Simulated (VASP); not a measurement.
**SnP: single point with PBE**

SnP:

```
Sn P
1.0
     4.07270    0.00000    0.00000
     0.45082    4.04767    0.00000
    -2.26176   -2.02384    2.71577
Sn P
1 1
Direct
  0.00061 0.00061 0.00000
  0.57139 0.57139 0.00000
```

The cell comes from a database or a generator and needn't be the stable form of this composition.

```json
{
  "Program": "VASP 6.6.1",
  "Task": "single point",
  "Functional": "PBE",
  "Potentials or basis": "VASP PAW PBE potentials, release 64 (Sn_d, P)",
  "Cutoff": "520 eV",
  "k mesh": "10 × 10 × 10",
  "Occupations": "gaussian, width 0.05 eV",
  "Spin": "no spin polarisation"
}
```

```
Pressure               : 1.4 GPa
Largest force          : 0.128 eV/Å
Band gap on the k mesh : none (metal or under the smearing width)
```

Forces on the atoms (eV/Å):
```
Sn   0.096  0.086  0.000
P   -0.096 -0.086  0.000
```

Stress tensor (GPa, compression positive):
```
 1.29 -0.19  0.00
-0.19  1.33  0.00
 0.00  0.00  1.50
```

Levels at points of the mesh, in eV from the Fermi level:
```tsv
k point	band 6	band 7	band 8	band 9	band 10	band 11	band 12	band 13	band 14	band 15
(0.00, 0.00, 0.00)	-13.13	-2.06	-1.58	-1.58	-1.12	3.76	4.62	4.62	5.16	7.57
(0.50, 0.00, 0.00)	-10.90	-8.50	-2.05	-0.86	0.61	1.78	2.09	2.82	8.97	9.83
(0.50, 0.50, 0.00)	-10.02	-5.99	-5.71	-4.05	-2.91	1.80	6.19	8.50	9.30	9.79
(0.50, 0.50, 0.50)	-10.82	-7.15	-3.37	-3.20	-3.20	2.79	7.77	7.83	7.83	10.50
```

It took 64 s on 1 thread of Intel(R) Xeon(R) Platinum 8488C (Sapphire Rapids) (shared host), peak memory 0.21 GiB.
